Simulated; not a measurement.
# NiO (Fm-3m): notebook, part 2 of 2

Earlier steps stand in the parts before.

## (6) Single point, revPBE+D3(BJ)+U, collinear spin, ferromagnetic start, 8.89 Å³/atom (volume scaled by 0.98)

File input.yaml:

```yaml
crystal:
  lattice:
    - [0.0, 2.0719018797, 2.0719018797]
    - [2.0719018797, 0.0, 2.0719018797]
    - [2.0719018797, 2.0719018797, 0.0]
  atoms:
    - { symbol: Ni, position: [0.0, 0.0, 0.0], spin: 1.0 }
    - { symbol: O, position: [0.5, 0.5, 0.5] }
hamiltonian:
  xc: revpbe
  pseudopotentials: { kind: nc }
  dispersion: d3bj
  hubbard:
    sites: [{ species: Ni, l: d, u_eff: 7.0 }]
    projectors: all-electron-atomic
    double_counting: amf
magnetization:
  spin_polarized: true
kpoints:
  mp_grid: { grid: [11, 11, 11] }
scf:
  occupations: { method: methfessel_paxton, width: 0.1 }
output:
  forces: true
  stress: true
  eigenvalues: true
```

Potentials or basis: NC.

Started as:

```sh
$ dft run input.yaml --threads 1 --pin off --max-ram 2560MiB --backend cpu --events-out ev --progress --plain --runs-dir out
```

Run time: 4 s. Hardware: 1 thread of AMD EPYC 9B45 (Zen 5), shared host; peak memory 0.49 GiB.

Results (log left out):

```yaml
Free_energy: -5103.7922 eV
Pressure: 25.1 GPa
Band_gap_on_the_k_mesh: 1.83 eV, indirect (least direct gap 3.21 eV)
Net_moment: 2.00 μB per cell
Absolute_moment: 2.00 μB per cell
Site_moments: Ni +1.79; O +0.13 μB
```

Caveat: the potentials were made for another functional, which shifts forces and pressure; the magnetic or orbital state may not be the lowest; odd divisions of the mesh miss points on the zone boundary, where band edges often lie, so the gap on the mesh can be too wide; a cell with one magnetic atom can't hold antiferromagnetic order, which such compounds often take.

## (7) Single point, revPBE+D3(BJ)+U, collinear spin, ferromagnetic start, 9.08 Å³/atom

Edit input.yaml of step 6 so:

```diff
@@ -2,5 +2,5 @@
   lattice:
-    - [0.0, 2.0719018797, 2.0719018797]
-    - [2.0719018797, 0.0, 2.0719018797]
-    - [2.0719018797, 2.0719018797, 0.0]
+    - [0.0, 2.0859016414, 2.0859016414]
+    - [2.0859016414, 0.0, 2.0859016414]
+    - [2.0859016414, 2.0859016414, 0.0]
   atoms:
@@ -26 +26,5 @@
   eigenvalues: true
+  write_density: true
+  write_potential: true
+  elf: true
+  volumetric_format: npy
```

Started as:

```sh
$ dft run input.yaml --threads 1 --pin off --max-ram 2560MiB --backend cpu --events-out ev --progress --plain --runs-dir out
```

Run time: 4.9 s. Hardware: 1 thread of AMD EPYC 9B45 (Zen 5), shared host; peak memory 0.48 GiB.

The run converged. Its results:

```yaml
Free_energy: -5103.8418 eV
Pressure: 18.8 GPa
Band_gap_on_the_k_mesh: 1.74 eV, indirect (least direct gap 3.25 eV)
Net_moment: 2.00 μB per cell
Absolute_moment: 2.00 μB per cell
Site_moments: Ni +1.79; O +0.13 μB
```

Caveat: the potentials were made for another functional, which shifts forces and pressure; the magnetic or orbital state may not be the lowest; odd divisions of the mesh miss points on the zone boundary, where band edges often lie, so the gap on the mesh can be too wide; a cell with one magnetic atom can't hold antiferromagnetic order, which such compounds often take.

## (8) Single point, revPBE+D3(BJ)+U, collinear spin, ferromagnetic start, 9.26 Å³/atom (volume scaled by 1.02)

Edit input.yaml of step 7 so:

```diff
@@ -2,5 +2,5 @@
   lattice:
-    - [0.0, 2.0859016414, 2.0859016414]
-    - [2.0859016414, 0.0, 2.0859016414]
-    - [2.0859016414, 2.0859016414, 0.0]
+    - [0.0, 2.0997159621, 2.0997159621]
+    - [2.0997159621, 0.0, 2.0997159621]
+    - [2.0997159621, 2.0997159621, 0.0]
   atoms:
@@ -26,5 +26 @@
   eigenvalues: true
-  write_density: true
-  write_potential: true
-  elf: true
-  volumetric_format: npy
```

Started as:

```sh
$ dft run input.yaml --threads 1 --pin off --max-ram 2560MiB --backend cpu --events-out ev --progress --plain --runs-dir out
```

It took 4.6 s on 1 thread of AMD EPYC 9B45 (Zen 5), shared host; peak memory 0.52 GiB.

The run converged. Its results:

```yaml
Free_energy: -5103.8776 eV
Pressure: 13.0 GPa
Band_gap_on_the_k_mesh: 1.64 eV, indirect (least direct gap 3.28 eV)
Net_moment: 2.00 μB per cell
Absolute_moment: 2.00 μB per cell
Site_moments: Ni +1.80; O +0.12 μB
```

Caveat: the potentials were made for another functional, which shifts forces and pressure; the magnetic or orbital state may not be the lowest; odd divisions of the mesh miss points on the zone boundary, where band edges often lie, so the gap on the mesh can be too wide; a cell with one magnetic atom can't hold antiferromagnetic order, which such compounds often take.

## (9) Single point, revPBE+D3(BJ)+U, collinear spin, ferromagnetic start, 9.44 Å³/atom (volume scaled by 1.04)

Edit input.yaml of step 8 so:

```diff
@@ -2,5 +2,5 @@
   lattice:
-    - [0.0, 2.0997159621, 2.0997159621]
-    - [2.0997159621, 0.0, 2.0997159621]
-    - [2.0997159621, 2.0997159621, 0.0]
+    - [0.0, 2.1133508634, 2.1133508634]
+    - [2.1133508634, 0.0, 2.1133508634]
+    - [2.1133508634, 2.1133508634, 0.0]
   atoms:
```

Potentials or basis: NC.

Started as:

```sh
$ dft run input.yaml --threads 1 --pin off --max-ram 2560MiB --backend cpu --events-out ev --progress --plain --runs-dir out
```

It took 5.2 s on 1 thread of AMD EPYC 9B45 (Zen 5), shared host; peak memory 0.52 GiB.

It converged, with:

| Item | Value |
| --- | --- |
| Free energy | -5103.9015 eV |
| Pressure | 8.1 GPa |
| Band gap on the k mesh | 1.56 eV, indirect (least direct gap 3.30 eV) |
| Net moment | 2.00 μB per cell |
| Absolute moment | 2.00 μB per cell |
| Site moments | Ni +1.80; O +0.12 μB |

Caveat: the potentials were made for another functional, which shifts forces and pressure; the magnetic or orbital state may not be the lowest; odd divisions of the mesh miss points on the zone boundary, where band edges often lie, so the gap on the mesh can be too wide; a cell with one magnetic atom can't hold antiferromagnetic order, which such compounds often take.

## (10) Single point, revPBE+D3(BJ)+U, collinear spin, ferromagnetic start, 9.62 Å³/atom (volume scaled by 1.06)

Edit input.yaml of step 9 so:

```diff
@@ -2,5 +2,5 @@
   lattice:
-    - [0.0, 2.1133508634, 2.1133508634]
-    - [2.1133508634, 0.0, 2.1133508634]
-    - [2.1133508634, 2.1133508634, 0.0]
+    - [0.0, 2.1268120599, 2.1268120599]
+    - [2.1268120599, 0.0, 2.1268120599]
+    - [2.1268120599, 2.1268120599, 0.0]
   atoms:
```

Started as:

```sh
$ dft run input.yaml --threads 1 --pin off --max-ram 2560MiB --backend cpu --events-out ev --progress --plain --runs-dir out
```

Run time: 4.5 s. Hardware: 1 thread of AMD EPYC 9B45 (Zen 5), shared host; peak memory 0.53 GiB.

The run converged. Its results:

- Free energy: -5103.9150 eV
- Pressure: 3.9 GPa
- Band gap on the k mesh: 1.47 eV, indirect (least direct gap 3.17 eV)
- Net moment: 2.00 μB per cell
- Absolute moment: 2.00 μB per cell
- Site moments: Ni +1.81; O +0.12 μB

Caveat: the potentials were made for another functional, which shifts forces and pressure; the magnetic or orbital state may not be the lowest; odd divisions of the mesh miss points on the zone boundary, where band edges often lie, so the gap on the mesh can be too wide; a cell with one magnetic atom can't hold antiferromagnetic order, which such compounds often take.

## (11) Equation of state, revPBE+D3(BJ)+U, collinear spin, ferromagnetic start

This step only gathers the single runs of the series.

What came out:

```
Equilibrium volume : 9.76 Å³/atom (rough: see the caveat)
Bulk modulus       : 232 GPa (rough)
```

Energy against volume, from the lowest point:
| volume (Å³/atom) | energy (meV/atom) |
| --- | --- |
| 8.531 | 132.62 |
| 8.713 | 93.49 |
| 8.894 | 61.40 |
| 9.076 | 36.60 |
| 9.257 | 18.67 |
| 9.439 | 6.76 |
| 9.620 | 0.00 |

Caveat: the potentials were made for another functional, which shifts forces and pressure; the magnetic or orbital state may not be the lowest; the minimum lies near or beyond the end of the volumes run.

## (12) For comparison

An earlier run on the cell as given: functional PBE; potentials or basis built-in PAW; cutoff 420 eV (not typed: the program's choice for these potentials); k mesh 11 × 11 × 11; occupations fermi-dirac, width 0.05 eV; collinear spin, ferromagnetic start; starting moments [1.0, 0.0] μB.

* Pressure: 5.7 GPa
* Band gap on the k mesh: none (metal or under the smearing width)
* Net moment: 1.73 μB per cell
* Absolute moment: 1.73 μB per cell
* Site moments: Ni +1.40; O +0.27 μB

## (13) Overview

| task | level | potentials or basis | spin | U | cutoff (eV) | smearing | hubbard projectors | double counting | other keys | gap on the mesh (eV) | pressure (GPa) | moment (μB) |
| --- | --- | --- | --- | --- | --- | --- | --- | --- | --- | --- | --- | --- |
| density of states | PBE+U | built-in PAW | collinear, ferromagnetic start | Ni d U = 1 eV | 420 | fermi-dirac 0.1 eV | ortho-atomic (the default) | fll (the default) | - | none | 9.1 | 1.94 |
| density of states | r2SCAN+D3(BJ)+U | built-in PAW | non-collinear, ferromagnetic start, SOC | Ni d U = 5.3 eV | 500 | fermi-dirac 0.1 eV | atomic | fll (the default) | hamiltonian.xc = r2scan; hamiltonian.pseudopotentials = kind paw_fr; … | 2.71 | 7.8 | - |
| equation of state | revPBE+D3(BJ)+U | NC | collinear, ferromagnetic start | Ni d U = 7 eV | 1400 | methfessel-paxton 0.1 eV | all-electron-atomic | amf | - | - | - | - |
| single point | PBE | built-in PAW | collinear, ferromagnetic start | - | 420 | fermi-dirac 0.05 eV | - | - | - | none | 5.7 | 1.73 |

Alike in all rows: cell as given; k mesh 11 × 11 × 11.

Caveats: the magnetic or orbital state may not be the lowest (some runs); a cell with one magnetic atom can't hold antiferromagnetic order, which such compounds often take (some runs); moments are unreliable in this version under spin-orbit coupling with a hybrid or U, so they aren't listed (some runs); odd divisions of the mesh miss points on the zone boundary, where band edges often lie, so the gap on the mesh can be too wide (some runs); the PAW data sets come from PBE, with cores solved anew for the run's functional, which leaves a small shift of forces and pressure (some runs); the dispersion damping was fitted for another functional or another form of the correction (some runs); the potentials were made for another functional, which shifts forces and pressure (some runs).

Total energies depend on the potentials used, so only differences within one code and one set of settings carry meaning.

## (14) How close it comes

Step 2. The gap isn't set beside the deposited one, since this odd mesh misses points on the zone boundary.
